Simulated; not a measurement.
A plane-wave DFT run (scalar-relativistic PAW potentials unless the input names others): input and command.

```yaml
crystal:
  lattice:
    - [2.189864095, -2.189864095, 0.0]
    - [2.189864095, 0.0, -2.189864095]
    - [10.2192197856, 8.029574677, 8.029574677]
  atoms:
    - { symbol: Si, position: [0.86807986, -0.13192014, 0.3958] }
    - { symbol: Si, position: [0.2569631933, 0.2569631933, 0.2291333333] }
    - { symbol: Si, position: [0.4791965267, 0.4791965267, 0.5624666667] }
    - { symbol: Si, position: [0.70142986, 0.70142986, 0.8958] }
    - { symbol: Si, position: [0.0903131933, 0.0903131933, 0.7291333333] }
    - { symbol: Si, position: [0.6458465267, 0.6458465267, 0.0624666667] }
    - { symbol: C, position: [0.5208590267, 0.5208590267, 0.4374666667] }
    - { symbol: C, position: [-0.09025764, -0.09025764, 0.2708] }
    - { symbol: C, position: [0.1319756933, 0.1319756933, 0.6041333333] }
    - { symbol: C, position: [0.3542090267, 0.3542090267, 0.9374666667] }
    - { symbol: C, position: [-0.25690764, -0.25690764, 0.7708] }
    - { symbol: C, position: [0.2986256933, 0.2986256933, 0.1041333333] }
basis:
  ecutwfc: 420
kpoints:
  mp_grid: { grid: [10, 10, 2] }
hamiltonian:
  xc: pbe
scf:
  occupations: { method: gaussian, width: 0.05 }
  mixing: { algorithm: anderson, beta: 0.001, ndim: 1 }
  max_iter: 60
output:
  forces: true
  eigenvalues: true
  stress: true
```

```bash
dft run input.yaml --threads 2 --pin off --max-ram 5120MiB --backend cpu --events-out ev --progress --plain --runs-dir out
```

Abridged log:
```
Pseudopotentials: kind: paw
Pseudopotential: Si, paw, valence charge 4, recommended cutoff 420 eV (normal)
Pseudopotential: C, paw, valence charge 4, recommended cutoff 420 eV (normal)
Functional definition: PBE
Crystal: 12 atoms, lattice volume = 126.018 Å³
Basis set: ecut = 420 eV, 2463 PW (Γ), exchange–correlation on 48×48×216 points (8 copies of the dense FFT grid, shifted against one another)
Bands: 36, of which v1, the nominal top of the filled ones, is band 24 counted from 1 (23 counted from 0)
Symmetry: 2 space group operations
Space group: Cm (ITA 8), of the structure as read, at distance tolerance 5.0e-5 Å
k-points: 62 of 200 (time reversal used)
Initial density: superposition of atomic densities (neutral atoms: chi_scale 0, normalization atom), corrected by the library's trained network
Initial wavefunctions: pseudopotential atomic-orbital guess
Functional: x = pbe(κ = 0.804, μ = 0.21951497), c = pbe(β = 0.06672455)
SCF iter   1: F=—  HF=-5319.876215 eV  |F-HF|=—  |Δ(HF+E_count)|=         —  Δρ=5.78e-3  dr2=1.94e-1  ethr=1.77e-3  ⟨swp⟩=6.5  Hψ=11516  notcnv=0  defer=97
SCF iter   2: F=—  HF=-5319.876987 eV  |F-HF|=—  |Δ(HF+E_count)|=   7.71e-4  Δρ=5.77e-3  dr2=1.95e-1  ethr=4.05e-4  ⟨swp⟩=1.0  Hψ=2728  notcnv=0  defer=191
SCF iter   3: F=—  HF=-5319.876933 eV  |F-HF|=—  |Δ(HF+E_count)|=   5.36e-5  Δρ=5.76e-3  dr2=1.95e-1  ethr=4.05e-4  ⟨swp⟩=1.0  Hψ=1862  notcnv=0  defer=191
SCF iter   4: F=—  HF=-5319.876843 eV  |F-HF|=—  |Δ(HF+E_count)|=   8.94e-5  Δρ=5.76e-3  dr2=1.94e-1  ethr=4.05e-4  ⟨swp⟩=1.0  Hψ=1862  notcnv=0  defer=59
automatic band count: iteration 4 solves 33 bands in place of 36: the levels show a gap, and the empty bands left out lie too high to hold charge; the band table lists the bands solved (type scf.n_extra_bands for more)
SCF iter   5: F=—  HF=-5319.876752 eV  |F-HF|=—  |Δ(HF+E_count)|=   9.19e-5  Δρ=5.75e-3  dr2=1.93e-1  ethr=4.04e-4  ⟨swp⟩=1.0  Hψ=1862  notcnv=0  defer=59
SCF iter   6: F=—  HF=-5319.876660 eV  |F-HF|=—  |Δ(HF+E_count)|=   9.16e-5  Δρ=5.75e-3  dr2=1.93e-1  ethr=4.03e-4  ⟨swp⟩=1.0  Hψ=1862  notcnv=0  defer=59
SCF iter   7: F=—  HF=-5319.876568 eV  |F-HF|=—  |Δ(HF+E_count)|=   9.16e-5  Δρ=5.74e-3  dr2=1.92e-1  ethr=4.02e-4  ⟨swp⟩=1.0  Hψ=1862  notcnv=0  defer=59
SCF iter   8: F=—  HF=-5319.876478 eV  |F-HF|=—  |Δ(HF+E_count)|=   9.04e-5  Δρ=5.73e-3  dr2=1.92e-1  ethr=4.00e-4  ⟨swp⟩=1.0  Hψ=1862  notcnv=0  defer=59
   ...
SCF iter  32: F=—  HF=-5319.874239 eV  |F-HF|=—  |Δ(HF+E_count)|=   2.22e-4  Δρ=5.59e-3  dr2=1.78e-1  ethr=2.08e-6  ⟨swp⟩=10.1  Hψ=12889  notcnv=0
Mixer restart at iter 32: flushing history
automatic band count: iteration 32 solves 36 bands in place of 33: the mixing has stalled, and the SCF is to minimise its free energy, so it keeps every band
iteration 32: the SCF's residuals had fallen too slowly under its mixing. It goes on by minimising its free energy, and can end on another state than longer mixing would; under `scf.algorithm: density_mixing` no SCF does so, but by `scf.convergence.dm_fallback`
SCF iter  33: F=—  HF=-5319.851862 eV  |F-HF|=—  |Δ(HF+E_count)|=   2.24e-2  Δρ=2.04e-3  dr2=3.45e-2  ethr=2.08e-6  ⟨swp⟩=11.7  Hψ=21522  notcnv=0
SCF iter  34: F=—  HF=-5319.847226 eV  |F-HF|=—  |Δ(HF+E_count)|=   4.64e-3  Δρ=9.91e-4  dr2=3.33e-3  ethr=2.08e-6  ⟨swp⟩=9.9  Hψ=13936  notcnv=0
SCF iter  35: F=—  HF=-5319.846480 eV  |F-HF|=—  |Δ(HF+E_count)|=   7.46e-4  Δρ=1.62e-4  dr2=6.74e-5  ethr=2.08e-6  ⟨swp⟩=8.5  Hψ=11762  notcnv=0
SCF iter  36: F=—  HF=-5319.846465 eV  |F-HF|=—  |Δ(HF+E_count)|=   1.55e-5  Δρ=3.38e-5  dr2=2.23e-6  ethr=1.40e-7  ⟨swp⟩=6.1  Hψ=7437  notcnv=0
SCF iter  37: F=—  HF=-5319.846464 eV  |F-HF|=—  |Δ(HF+E_count)|=   5.22e-7  Δρ=7.50e-6  dr2=1.14e-7  ethr=4.64e-9  ⟨swp⟩=4.2  Hψ=6793  notcnv=0
SCF iter  38: F=-5319.846464 eV  HF=-5319.846464 eV  |F-HF|=7.34e-9  |Δ(HF+E_count)|=   2.55e-8  Δρ=2.14e-6  dr2=8.74e-9  ethr=2.08e-10  ⟨swp⟩=4.4  Hψ=7735  notcnv=0
SCF iter  39: F=-5319.846464 eV  HF=-5319.846464 eV  |F-HF|=7.36e-9  |Δ(HF+E_count)|=  9.09e-13  Δρ=2.14e-6  dr2=8.76e-9  ethr=1.82e-11  ⟨swp⟩=3.4  Hψ=7420  notcnv=0
SCF 1 converged in 39 iterations: F = -5319.846464 eV  dr2 = 8.76e-9
SCF converged after 39 iterations
Free energy (F): -5319.846464 eV
Harris-Foulkes:  -5319.846464 eV  (|F-HF|=7.36e-9)
Internal energy: -5319.845794 eV  (E = F + TS)
E sigma→0 (E₀):  -5319.846129 eV
Entropy (-TS):   -0.000671 eV (-0.056 meV/atom)
Fermi energy:    9.830549 eV
--- Forces (eV/Å), atoms counted from 1 ---
  atom   1  Si     0.05780011     0.05754278     0.05754278
  atom   2  Si     0.41127091     0.41155864     0.41155864
  atom   3  Si     0.06813196     0.06779753     0.06779753
  atom   4  Si    -0.21689831    -0.21683490    -0.21683490
  atom   5  Si     0.09002164     0.08998231     0.08998231
  atom   6  Si    -0.02670544    -0.02565919    -0.02565919
  atom   7  C     -0.06707235    -0.06679551    -0.06679551
  atom   8  C     -0.05037908    -0.05039788    -0.05039788
  atom   9  C     -0.07348430    -0.07306904    -0.07306904
  atom  10  C     -0.80362828    -0.80552528    -0.80552528
  atom  11  C     -0.18819201    -0.18839775    -0.18839775
  atom  12  C      0.79913855     0.79980190     0.79980190
--- Stress (GPa, compression-positive) ---
        0.452722       4.397148       4.397148
        4.397148       0.464167       4.401574
        4.397148       4.401574       0.464167
  P = ⅓ Tr σ = 0.4604 GPa (4.604 kbar)
```

One setting here is unusual or wrong in general: mixing far too weak (scf.mixing: not typed → {"algorithm": "anderson", "beta": 0.001, "ndim": 1}). For this cell it did little harm to the result: the run converged in 39 SCF iterations (reference: 7) with an energy at zero smearing within 0.01 meV/atom of the reference's, pressure 0.46 GPa, largest force 1.394 eV/Å, gap on the mesh 0.09 eV. A reference run from the same start on usual settings converged with pressure 0.46 GPa, largest force 1.394 eV/Å, gap on the mesh 0.09 eV.

The run took 37 s on 2 threads of Intel(R) Xeon(R) 6975P-C (Granite Rapids), on a shared host, peak memory 0.86 GiB.